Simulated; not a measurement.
How far is PAW off for FeSi$_{2}$?

```xyz
3
Lattice="2.6572 0.0000 0.0000 0.0000 2.6572 0.0000 0.0000 0.0000 5.1280" Properties=species:S:1:pos:R:3 pbc="T T T"
Fe    0.0000    0.0000    0.0000
Si    1.3286    1.3286    1.3846
Si    1.3286    1.3286    3.7434
```

Atom numbers follow the list: Fe1, Si2, Si3.

The conventional cell has a = 2.657 Å, b = 2.657 Å, c = 5.128 Å, α = 90.00°, β = 90.00°, γ = 90.00°. Fe (atom 1) has 8 Si at 2.33 Å and 4 Fe at 2.66 Å as nearest neighbours. Around Si (atom 2) lie 4 Fe at 2.33 Å and 5 Si at 2.36 to 2.66 Å.

The cell is COD entry 9016134, as deposited and not checked against the literature; nothing was relaxed. It differs from other determinations. The listed cell was then made from it by scaling, straining or moving an atom.

Levels of theory: DFT, PBEsol, PAW with the program's default frozen-core files, scalar-relativistic; DFT, PBEsol, all-electron LAPW, scalar-relativistic.

For PAW: a Γ-centred 14×14×7 k mesh, Fermi–Dirac smearing of 0.08 eV, cutoff 420 eV, spin-polarised from start moments Fe1 3 μB (the moments died away, and the run ended non-magnetic); the PAW files were made with PBE, and the program remakes their frozen cores for this functional. LAPW targets a basis error of 0.5 meV/atom. The runs share mesh, smearing and spin set-up. Plane-wave (PAW) pressures include the program's estimate of the Pulay term.

Stress and pressure are positive in compression.

The change that made this cell: equal xx and yy strain of -1 %.

PAW results:

| quantity | PAW |
| --- | --- |
| pressure (GPa) | 2.39 |
| stress xx (GPa) | 3.87 |
| stress zz (GPa) | -0.58 |
| force on Si2, z (eV/Å) | 0.410 |

Task: What does LAPW (all electrons) give for the same quantities?

Result: 
```json
{"quantity": "pressure (GPa)", "LAPW": "2.40"}
{"quantity": "stress xx (GPa)", "LAPW": "3.90"}
{"quantity": "stress zz (GPa)", "LAPW": "-0.60"}
{"quantity": "force on Si2, z (eV/Å)", "LAPW": "0.411"}
```

Of two timed runs behind this (inputs of 3 atoms), the shorter needed 17 s of wall time and the longer 1.8 min, on one thread of Arm Neoverse V2. Launch command: `dft run input.yaml --threads 1 --pin off --max-ram 6144MiB --backend cpu --events-out ev --progress --plain --runs-dir out`. The hosts were shared, and the program was a development build.
